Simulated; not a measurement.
# NaNiO2 (C2/m): further runs

Aim: see how the results for NaNiO2 move with the level of theory and the settings. Levels: PBEsol+D4, PBE. Tasks: relaxation of cell and atoms, single point.

Program: an electronic-structure code. These are calculated values, not measurements. Logs are shortened: lines on timing, memory, paths and dates and some standing lists are left out, and cuts for length are marked.

## (1) The crystal as given

It takes space group C2/m (No. 12, monoclinic). The conventional cell has a = 5.330 Å, b = 2.860 Å, c = 5.590 Å, α = 90.00°, β = 110.50°, γ = 90.00°. Ni (site symmetry 2/m) has 6 O at 1.95 to 2.17 Å as nearest neighbours. Na (site symmetry 2/m) is surrounded by 6 O at 2.29 to 2.34 Å. Around O (site symmetry m) lie 3 Ni at 1.95 to 2.17 Å.

## (2) Relaxation of cell and atoms, PBEsol+D4, collinear spin, ferromagnetic start

Contents of input.yaml:

```yaml
crystal:
  lattice:
    - [2.665, -1.43, 0.0]
    - [2.665, 1.43, 0.0]
    - [-1.9576592612, 0.0, 5.2359975379]
  atoms:
    - { symbol: Ni, position: [0.0, 0.0, 0.0], spin: 1.0 }
    - { symbol: Na, position: [0.5, 0.5, 0.5] }
    - { symbol: O, position: [0.722, 0.722, 0.205] }
    - { symbol: O, position: [0.278, 0.278, 0.795] }
hamiltonian:
  xc: pbesol
  pseudopotentials: { kind: paw }
  dispersion: d4
magnetization:
  spin_polarized: true
kpoints:
  mp_grid: { grid: [11, 11, 5] }
scf:
  occupations: { method: fermi_dirac, width: 0.05 }
output:
  forces: true
  stress: true
relax:
  f_tol: 0.01
  max_steps: 40
  cell: { stress_tol: 0.05 }
```

Potentials or basis: built-in PAW.

Started as:

```
$ dft run input.yaml --threads 2 --pin off --max-ram 5632MiB --backend cpu --events-out ev --progress --plain --runs-dir out
```

Output:

```text
Warning: RAYON_NUM_THREADS=2 ignored (pool sized by the plan → 2); use --threads N
Engine: dft, x86_64-unknown-linux-gnu
Pseudopotentials: kind: paw
Pseudopotential: Ni, paw, valence charge 18, recommended cutoff 420 eV (normal), Ni.paw
Pseudopotential: Na, paw, valence charge 9, recommended cutoff 420 eV (normal), Na.paw
Pseudopotential: O, paw, valence charge 6, recommended cutoff 420 eV (normal), O.paw
Functional definition: PBEsol
  exchange = pbesol_x
  correlation = pbesol_c
Crystal: 4 atoms, lattice volume = 39.908 Å³
Basis set: ecut = 420 eV, 775 PW (Γ), exchange–correlation on 48×48×80 points (8 copies of the dense FFT grid, shifted against one another)
Bands: 24, of which v1, the nominal top of the filled ones, is band 20 counted from 1 (19 counted from 0)
Symmetry: 4 space group operations
Space group: C2/m (ITA 12), of the structure as read, at distance tolerance 3.4e-5 Å
Magnetic group: BNS 12.58 (UNI 65), of the structure as read, at distance tolerance 3.4e-5 Å
k-points: 168 of 605
Non-local potential: Ni, projectors of the file, l = 0: 3, l = 1: 2, l = 2: 3, l = 3: 1
Non-local potential: Na, projectors of the file, l = 0: 3, l = 1: 2, l = 2: 1
Non-local potential: O, projectors of the file, l = 0: 2, l = 1: 2, l = 2: 1
PAW form: soft (Blöchl's): semilocal exchange-correlation on the pseudo side does not see the compensation charge
PAW frozen core: Ni, regenerated for the run's functional, and the local potential with it (the file was generated under x = pbe(κ = 0.804, μ = 0.2195149727645171), c = pbe(β = 0.06672455060314922))
PAW frozen core: Na, regenerated for the run's functional, and the local potential with it (the file was generated under x = pbe(κ = 0.804, μ = 0.2195149727645171), c = pbe(β = 0.06672455060314922))
PAW frozen core: O, regenerated for the run's functional, and the local potential with it (the file was generated under x = pbe(κ = 0.804, μ = 0.2195149727645171), c = pbe(β = 0.06672455060314922))
PAW one-centre angular grid: Ni, 590 points (default); XC on 64 Gauss nodes
PAW one-centre angular grid: Na, 110 points (default); XC on 64 Gauss nodes
PAW one-centre angular grid: O, 110 points (default); XC on 64 Gauss nodes
Initial density: superposition of atomic densities (chi_scale 0.1, normalization cell, long waves kept (reshape's long-wave potential 0.10 eV rms))
Starting moments: Σ|m| = 1 μB on 1 of 4 sites
Initial wavefunctions: pseudopotential atomic-orbital guess
Functional: x = pbesol(κ = 0.804, μ = 0.12345679012345678), c = pbesol(β = 0.046)
SCF iter   1: F=—  HF=-8402.381172 eV  |F-HF|=—  |Δ(HF+E_count)|=         —  Δρ=9.75e-2 (↑7.78e-2 ↓9.75e-2)  dr2=7.34e0  dr2_m=1.90e-1  M=0.988 μB ∫|m|=1.000 μB  β_m=0.30  ethr=3.10e-3  ⟨swp⟩=5.5  Hψ=31086  notcnv=0
Mixer restart at iter 1: flushing history
preconditioner: auto → Kerker (q_TF=auto, 2.718 Å⁻¹)  [metal: Δε(μ)=0.005 eV  Ē_g=15.646 eV  σ=0.050 eV  W_gap=0.02  n_scr=16 (ndim 8)  ℏωp=31.7 eV  f_vac=0.000  D(μ)=1.31/eV (n_scr^D=6)]
spin=Collinear: Kerker preconditioning applied to the charge; magnetization (m = ρ↑ − ρ↓) channel mixes plain (no charge-response kernel on spin).
SCF iter   2: F=—  HF=-8402.413618 eV  |F-HF|=—  |Δ(HF+E_count)|=   3.24e-2  Δρ=4.62e-2 (↑3.96e-2 ↓4.62e-2)  dr2=1.30e0  dr2_m=1.41e-1  M=1.000 μB ∫|m|=1.015 μB  β_m=0.37  ethr=3.10e-3  ⟨swp⟩=2.8  Hψ=18895  notcnv=0
SCF iter   3: F=—  HF=-8402.347317 eV  |F-HF|=—  |Δ(HF+E_count)|=   6.63e-2  Δρ=2.69e-2 (↑2.26e-2 ↓2.69e-2)  dr2=5.79e-1  dr2_m=4.71e-2  M=1.000 μB ∫|m|=1.017 μB  β_m=0.51  ethr=3.10e-3  ⟨swp⟩=2.0  Hψ=11373  notcnv=0
SCF iter   4: F=—  HF=-8402.353968 eV  |F-HF|=—  |Δ(HF+E_count)|=   6.65e-3  Δρ=8.46e-3 (↑8.46e-3 ↓5.72e-3)  dr2=1.02e-1  dr2_m=2.16e-3  M=1.000 μB ∫|m|=1.026 μB  β_m=0.67  ethr=1.48e-3  ⟨swp⟩=2.3  Hψ=14066  notcnv=0
SCF iter   5: F=—  HF=-8402.333944 eV  |F-HF|=—  |Δ(HF+E_count)|=         —  Δρ=3.46e-3 (↑3.46e-3 ↓2.57e-3)  dr2=2.60e-2  dr2_m=6.72e-4  M=1.000 μB ∫|m|=1.028 μB  β_m=0.67  ethr=2.61e-4  ⟨swp⟩=2.3  Hψ=12089  notcnv=0
Mixer restart at iter 5: flushing history
SCF iter   6: F=—  HF=-8402.330822 eV  |F-HF|=—  |Δ(HF+E_count)|=   3.12e-3  Δρ=2.17e-3 (↑1.56e-3 ↓2.17e-3)  dr2=1.24e-2  dr2_m=2.50e-4  M=1.000 μB ∫|m|=1.029 μB  β_m=0.83  ethr=6.66e-5  ⟨swp⟩=2.0  Hψ=9236  notcnv=0
SCF iter   7: F=—  HF=-8402.330159 eV  |F-HF|=—  |Δ(HF+E_count)|=   6.63e-4  Δρ=2.42e-3 (↑2.42e-3 ↓2.01e-3)  dr2=7.82e-3  dr2_m=2.18e-5  M=1.000 μB ∫|m|=1.029 μB  β_m=0.69  ethr=3.17e-5  ⟨swp⟩=2.0  Hψ=15472  notcnv=0
SCF iter   8: F=—  HF=-8402.327918 eV  |F-HF|=—  |Δ(HF+E_count)|=   2.24e-3  Δρ=1.48e-3 (↑1.18e-3 ↓1.48e-3)  dr2=1.92e-3  dr2_m=1.66e-5  M=1.000 μB ∫|m|=1.029 μB  β_m=0.69  ethr=2.01e-5  ⟨swp⟩=2.1  Hψ=14903  notcnv=0
SCF iter   9: F=—  HF=-8402.327632 eV  |F-HF|=—  |Δ(HF+E_count)|=   2.86e-4  Δρ=2.18e-4 (↑1.74e-4 ↓2.18e-4)  dr2=9.78e-5  dr2_m=3.68e-6  M=1.000 μB ∫|m|=1.030 μB  β_m=0.74  ethr=4.93e-6  ⟨swp⟩=2.0  Hψ=12096  notcnv=0
SCF iter  10: F=—  HF=-8402.327679 eV  |F-HF|=—  |Δ(HF+E_count)|=   4.75e-5  Δρ=3.13e-4 (↑1.60e-4 ↓3.13e-4)  dr2=9.56e-5  dr2_m=3.34e-6  M=1.000 μB ∫|m|=1.030 μB  β_m=0.74  ethr=2.51e-7  ⟨swp⟩=2.1  Hψ=11395  notcnv=0
[... 118 lines left out ...]
SCF 9 converged in 7 iterations: F = -8402.440741 eV  dr2 = 1.47e-9
relax step   9: F+E_penalty+E_count = -8402.44074133 eV  Δ(F+E_penalty+E_count) = -2.771e-4 eV  max|allowed force component| = 1.964e-4 eV/Å  Δτ_max = 0.0006 Å  P = -0.009 GPa  Ω = 38.592 Å³  energy of the carried Pulay correction = +2.390e-4 eV  (7 SCF iters, dr2 threshold 1.44e-7 eV, accepted)
iter 1 solved again at ethr=4.16e-8 eV; its pass at ethr=3.10e-3 eV (dr2=1.62e-5 eV) is discarded
SCF iter   1: F=—  HF=-8402.440479 eV  |F-HF|=—  |Δ(HF+E_count)|=         —  Δρ=9.27e-6 (↑8.62e-6 ↓9.27e-6)  dr2=3.37e-8  dr2_m=1.25e-9  M=0.999 μB ∫|m|=1.024 μB  β_m=0.65  ethr=4.16e-8  ⟨swp⟩=3.0  Hψ=55282  notcnv=0
preconditioner: auto → none  [metal: Δε(μ)=0.009 eV  Ē_g=15.682 eV  σ=0.050 eV  W_gap=0.05  n_scr=2 (ndim 8)  ℏωp=32.2 eV  f_vac=0.057  D(μ)=0.52/eV (n_scr^D=2)]
SCF iter   2: F=—  HF=-8402.440480 eV  |F-HF|=—  |Δ(HF+E_count)|=   1.21e-6  Δρ=7.83e-6 (↑7.83e-6 ↓7.08e-6)  dr2=5.77e-8  dr2_m=6.77e-11  M=0.999 μB ∫|m|=1.024 μB  β_m=0.30  ethr=8.64e-11  ⟨swp⟩=2.0  Hψ=14712  notcnv=0
SCF iter   3: F=—  HF=-8402.440480 eV  |F-HF|=—  |Δ(HF+E_count)|=   7.24e-9  Δρ=3.58e-6 (↑3.58e-6 ↓3.23e-6)  dr2=2.81e-9  dr2_m=1.62e-10  M=0.999 μB ∫|m|=1.024 μB  β_m=0.51  ethr=8.64e-11  ⟨swp⟩=2.0  Hψ=11639  notcnv=0
SCF iter   4: F=—  HF=-8402.440480 eV  |F-HF|=—  |Δ(HF+E_count)|=   2.74e-8  Δρ=1.66e-6 (↑1.66e-6 ↓1.60e-6)  dr2=2.22e-9  dr2_m=1.73e-11  M=0.999 μB ∫|m|=1.024 μB  β_m=0.47  ethr=7.20e-12  ⟨swp⟩=2.0  Hψ=11782  notcnv=0
SCF iter   5: F=—  HF=-8402.440480 eV  |F-HF|=—  |Δ(HF+E_count)|=   2.67e-9  Δρ=4.43e-7 (↑4.43e-7 ↓4.28e-7)  dr2=1.08e-10  dr2_m=2.09e-11  M=0.999 μB ∫|m|=1.024 μB  β_m=0.73  ethr=5.70e-12  ⟨swp⟩=2.0  Hψ=11526  notcnv=0
SCF iter   6: F=—  HF=-8402.440480 eV  |F-HF|=—  |Δ(HF+E_count)|=  4.26e-10  Δρ=2.62e-7 (↑9.46e-8 ↓2.62e-7)  dr2=3.74e-11  dr2_m=4.27e-12  M=0.999 μB ∫|m|=1.024 μB  β_m=0.71  ethr=1.00e-12  ⟨swp⟩=2.2  Hψ=11605  notcnv=0
SCF iter   7: F=—  HF=-8402.440480 eV  |F-HF|=—  |Δ(HF+E_count)|=  3.46e-11  Δρ=1.64e-7 (↑3.70e-8 ↓1.64e-7)  dr2=9.64e-12  dr2_m=1.81e-12  M=0.999 μB ∫|m|=1.024 μB  β_m=0.86  ethr=1.00e-12  ⟨swp⟩=1.0  Hψ=8064  notcnv=0
SCF iter   8: F=-8402.440480 eV  HF=-8402.440480 eV  |F-HF|=1.27e-11  |Δ(HF+E_count)|=  1.64e-11  Δρ=1.36e-7 (↑5.82e-8 ↓1.36e-7)  dr2=1.27e-11  dr2_m=7.57e-13  M=0.999 μB ∫|m|=1.024 μB  ethr=1.00e-12  ⟨swp⟩=2.9  Hψ=25242  notcnv=0
SCF 10 converged in 8 iterations: F = -8402.440480 eV  dr2 = 1.27e-11
relax step  10: F+E_penalty+E_count = -8402.44048001 eV  Δ(F+E_penalty+E_count) = +2.613e-4 eV  max|allowed force component| = 3.009e-4 eV/Å  Δτ_max = 0.0000 Å  P = -0.015 GPa  Ω = 38.592 Å³  stress off target by 3.42e-2 GPa  SCF on the basis re-selected at this cell (its energy is not comparable with the rows above)  (8 SCF iters)
basis re-selected at this cell: Δ(F+E_penalty+E_count) = +2.613e-4 eV, ΔP = -0.006 GPa vs the last step (what re-selecting the basis moved, of the pressure what is left beyond the Pulay correction that the steps carried, after the strain that the cell walked since its last selection, with what the two solves' SCF thresholds leave and, on support functions, any second-order correction that the steps lacked; it is no measure of the basis error at this ecutwfc). This SCF's stress stands 3.42e-2 GPa from its target on what of the cell is left free (relax.cell.stress_tol is 5.00e-2 GPa) and its largest allowed force component is 3.01e-4 eV/Å (relax.f_tol is 1.00e-2 eV/Å): within both
SCF converged after 8 iterations
Magnetization: 0.9990 μB (19.9995 up, 19.0005 down)
Absolute magnetization: 1.0239 μB (∫|ρ↑−ρ↓|, with the PAW one-centre terms)
Spin contamination: 0.0060 ħ² per cell (⟨S²⟩ above its minimum at these occupations)
Per-site moments (μB) at R_I (Å): [(0.696532464808021, 0.779942799245879), (0.004401633936238459, 0.9510236711581044), (0.12027669354165799, 0.779942799245879), (0.12027669354165804, 0.7799427992458793)]
Free energy (F): -8402.440480 eV
Harris-Foulkes:  -8402.440480 eV  (|F-HF|=1.27e-11)
Internal energy: -8402.435688 eV  (E = F + TS)
E sigma→0 (E₀):  -8402.438084 eV
Entropy (-TS):   -0.004792 eV (-1.198 meV/atom)
Fermi energy:    10.381892 eV
--- Per-component energies (eV) ---
  E_band       = -571.092028
  E_kinetic    = 748.638855
  E_local      = -6205.377628  (includes V_loc(G=0)·N_el)
  E_nonlocal   = 847.287222
  E_hartree    = 2503.742550
  E_xc         = -268.479562
  E_vxc        = -345.916620  (∫ρ·V_xc dr)
  E_paw        = -2147.620007  (= ΣΔE_a)
  E_vpaw       = -623.214176  (= ΣTr[D̂ρ^β])
  E_aug_tail   = 0.004977  (compensation charges beyond the density's cutoff)
  E_ewald      = -3880.569751
  E_disp       = -0.384903  (pairwise vdW)
  E_core_change = 0.322558  (= ΣΔE_core)
  E_smearing   = -0.004792  (= −TS)
  E_closure    = 0.000000  (closes the sum)
  Σ components = -8402.440480   (vs F -8402.440480, Δ=0.00e0)
--- Forces (eV/Å), atoms counted from 1 ---
  atom   1  Ni     0.00000000     0.00000000    -0.00000000
  atom   2  Na     0.00000000     0.00000000    -0.00000000
  atom   3  O     -0.00003994     0.00000000     0.00030094
  atom   4  O      0.00003994    -0.00000000    -0.00030094
  max |Σ_I F_I| component: 6.78e-21 eV/Å
--- Stress (GPa, compression-positive) ---
       -0.011123      -0.000000      -0.006812
       -0.000000      -0.002435       0.000000
       -0.006812       0.000000      -0.032135
  P = ⅓ Tr σ = -0.0152 GPa (-0.152 kbar)
--- Relaxed structure (8 steps of the walk, 8 accepted, 2 SCFs on fresh bases) ---
  F+E_penalty+E_count = -8402.44048001 eV   max|allowed force component| = 3.009e-4 eV/Å   (the final SCF, on the basis selected at the relaxed cell)
  cell:  # Å, volume = 38.5920 Å³
    - [2.6628736824184625, -1.4127983692917692, 0.004413616889454804]
    - [2.6628736824184625, 1.4127983692917692, 0.004413616889454804]
    - [-1.9474257555819254, 0.0, 5.125821445020536]
  atoms:
    - { symbol: Ni, position: [-4.733771302064725e-20, -4.733771302064725e-20, -1.8118360332638772e-20] }
    - { symbol: Na, position: [0.5, 0.5, 0.49999999999999994] }
    - { symbol: O, position: [0.7143936399502488, 0.7143936399502488, 0.19437126066284552] }
    - { symbol: O, position: [0.28560636004975104, 0.28560636004975104, 0.8056287393371542] }
```

It took 46 s on 2 threads of Intel Xeon 6975P-C (Granite Rapids), shared host; peak memory 0.59 GiB.

Results:

```
Free energy                            : -8402.4405 eV
Relaxed volume                         : 9.65 Å³/atom
Relaxed cell                           : a = 3.014 Å, b = 3.014 Å, c = 5.483 Å, α = 108.20°, β = 108.20°, γ = 55.90°
Space group after relaxing (to 0.05 Å) : C2/m (No. 12)
Energy gained by relaxing              : 28.2 meV/atom
Ionic steps                            : 10
Pressure after relaxing                : 0.0 GPa
Net moment                             : 1.00 μB per cell
Absolute moment                        : 1.02 μB per cell
Site moments                           : Ni +0.70; Na +0.00; O +0.12 μB
```

Step by step:
```
step  energy change (eV)  largest force (eV/Å)  volume (Å³)
   1              0.0000                1.2137        39.91
   2             -0.0844                0.6278        39.30
   3             -0.1168                0.0629        38.43
   4             -0.1170                0.0356        38.57
   5             -0.1167                0.0234        38.72
   6             -0.1173                0.0036        38.67
   7             -0.1174                0.0012        38.64
   8             -0.1128                0.0011        38.64
   9             -0.1131                0.0002        38.59
  10             -0.1128                0.0003        38.59
```

Final structure:
```
CELL_PARAMETERS angstrom
2.66287 -1.41280 0.00441
2.66287 1.41280 0.00441
-1.94743 0.00000 5.12582
ATOMIC_POSITIONS crystal
Ni 0.00000 0.00000 0.00000
Na 0.50000 0.50000 0.50000
O 0.71439 0.71439 0.19437
O 0.28561 0.28561 0.80563
```

Caveat: the plane-wave basis is chosen anew once the cell has moved, so the energies of steps on either side of that aren't comparable; the pressure holds a Pulay correction of +0.7 GPa for the finite cutoff; a cell with one magnetic atom can't hold antiferromagnetic order, which such compounds often take; the PAW data sets come from PBE, with cores solved anew for the run's functional, which leaves a small shift of forces and pressure.

## (3) Single point, PBE, collinear spin, ferromagnetic start

input.yaml, as its differences from that of step 2:

```diff
@@ -11,5 +11,4 @@
 hamiltonian:
-  xc: pbesol
+  xc: pbe
   pseudopotentials: { kind: paw }
-  dispersion: d4
 magnetization:
@@ -19,3 +18,3 @@
 scf:
-  occupations: { method: fermi_dirac, width: 0.05 }
+  occupations: { method: gaussian, width: 0.011 }
 output:
@@ -23,5 +22,2 @@
   stress: true
-relax:
-  f_tol: 0.01
-  max_steps: 40
-  cell: { stress_tol: 0.05 }
+  eigenvalues: true
```

Potentials or basis: built-in PAW.

Started as:

```
$ dft run input.yaml --threads 2 --pin off --max-ram 5632MiB --backend cpu --events-out ev --progress --plain --runs-dir out
```

Run time: 6.3 s. Hardware: 2 threads of Intel Xeon 6975P-C (Granite Rapids), shared host; peak memory 0.58 GiB.

The run converged. Its results:

| Property | Result |
| --- | --- |
| Free energy | -8460.4734 eV |
| Pressure | -0.3 GPa |
| Largest force | 0.938 eV/Å |
| Band gap on the k mesh | none (metal or under the smearing width) |
| Net moment | 1.00 μB per cell |
| Absolute moment | 1.03 μB per cell |
| Site moments | Ni +0.73; Na +0.00; O +0.11 μB |

Forces in eV/Å, atoms in the order of the input:
```
Ni   0.000  0.000  0.000
Na   0.000  0.000  0.000
O   -0.308  0.000 -0.886
O    0.308  0.000  0.886
```

Stress tensor (GPa, compression positive):
```
 1.82  0.00 -1.83
 0.00 -0.52  0.00
-1.83  0.00 -2.22
```

Levels at points of the mesh, in eV from the Fermi level:
Spin up:
```tsv
k point	band 18	band 19	band 20	band 21	band 22	band 23
(0.00, 0.00, 0.00)	-1.93	-1.58	0.05	0.77	3.67	7.50
```
Spin down:
| k point | band 15 | band 16 | band 17 | band 18 | band 19 | band 20 | band 21 | band 22 | band 23 | band 24 |
| --- | --- | --- | --- | --- | --- | --- | --- | --- | --- | --- |
| (0.00, 0.00, 0.00) | -1.89 | -1.79 | -1.77 | -1.58 | -1.10 | 1.14 | 1.31 | 3.81 | 7.58 | 9.81 |

Caveat: the pressure holds a Pulay correction of +0.6 GPa for the finite cutoff; a cell with one magnetic atom can't hold antiferromagnetic order, which such compounds often take; semilocal functionals often make such compounds metallic where correlation or magnetic order opens a gap, which also shifts bond lengths. With open d or f shells a metallic result of PBE can be an artefact of self-interaction; +U or a hybrid may open a gap.

## (4) Relaxation of cell and atoms, PBE, collinear spin, ferromagnetic start

input.yaml, as its differences from that of step 3:

```diff
@@ -18,3 +18,3 @@
 scf:
-  occupations: { method: gaussian, width: 0.011 }
+  occupations: { method: fermi_dirac, width: 0.05 }
 output:
@@ -22,2 +22,5 @@
   stress: true
-  eigenvalues: true
+relax:
+  f_tol: 0.01
+  max_steps: 40
+  cell: { stress_tol: 0.05 }
```

Started as:

```
$ dft run input.yaml --threads 2 --pin off --max-ram 5632MiB --backend cpu --events-out ev --progress --plain --runs-dir out
```

Wall time 49 s (2 threads of Intel Xeon 6975P-C (Granite Rapids), shared host); peak memory 0.59 GiB.

It converged, with:

```
Free energy                            : -8460.5426 eV
Relaxed volume                         : 10.24 Å³/atom
Relaxed cell                           : a = 3.087 Å, b = 3.087 Å, c = 5.618 Å, α = 108.78°, β = 108.78°, γ = 55.16°
Space group after relaxing (to 0.05 Å) : C2/m (No. 12)
Energy gained by relaxing              : 16.7 meV/atom
Ionic steps                            : 11
Pressure after relaxing                : 0.0 GPa
Net moment                             : 1.00 μB per cell
Absolute moment                        : 1.03 μB per cell
Site moments                           : Ni +0.71; Na +0.00; O +0.11 μB
```

The path:
```tsv
step	energy change (eV)	largest force (eV/Å)	volume (Å³)
1	0.0000	0.9304	39.91
2	-0.0440	0.4629	40.31
3	-0.0583	0.0775	40.66
4	-0.0600	0.0624	40.79
5	-0.0618	0.0397	40.81
6	-0.0614	0.0135	40.94
7	-0.0618	0.0005	40.86
8	-0.0665	0.0005	40.86
9	-0.0663	0.0025	40.93
10	-0.0663	0.0020	40.95
11	-0.0666	0.0019	40.95
```

Final structure:
```
Ni Na O
1.0
     2.73644   -1.42945   -0.00787
     2.73644    1.42945   -0.00787
    -2.02560    0.00000    5.24030
Ni Na O
1 1 2
Direct
  0.00000 0.00000 0.00000
  0.50000 0.50000 0.50000
  0.71048 0.71048 0.19489
  0.28952 0.28952 0.80511
```

Caveat: the plane-wave basis is chosen anew once the cell has moved, so the energies of steps on either side of that aren't comparable; the pressure holds a Pulay correction of +0.6 GPa for the finite cutoff; a cell with one magnetic atom can't hold antiferromagnetic order, which such compounds often take. PBE usually gives volumes a little too large and moduli too small.

## (5) Summary

```tsv
task	level	cell	smearing	pressure (GPa)	moment (μB)	relaxed volume (Å³/atom)
relaxation of cell and atoms	PBEsol+D4	relaxed	fermi-dirac 0.05 eV	0.0	1.00	9.65
single point	PBE	as given	gaussian 0.011 eV	-0.3	1.00	-
relaxation of cell and atoms	PBE	relaxed	fermi-dirac 0.05 eV	0.0	1.00	10.24
```

Alike in all rows: potentials or basis built-in PAW; spin collinear, ferromagnetic start; k mesh 11 × 11 × 5; cutoff (eV) 420.

Caveats: a cell with one magnetic atom can't hold antiferromagnetic order, which such compounds often take; the plane-wave basis is chosen anew once the cell has moved, so the energies of steps on either side of that aren't comparable (some runs); the PAW data sets come from PBE, with cores solved anew for the run's functional, which leaves a small shift of forces and pressure (some runs); semilocal functionals often make such compounds metallic where correlation or magnetic order opens a gap, which also shifts bond lengths (some runs).

Total energies depend on the potentials used, so only differences within one code and one set of settings carry meaning.
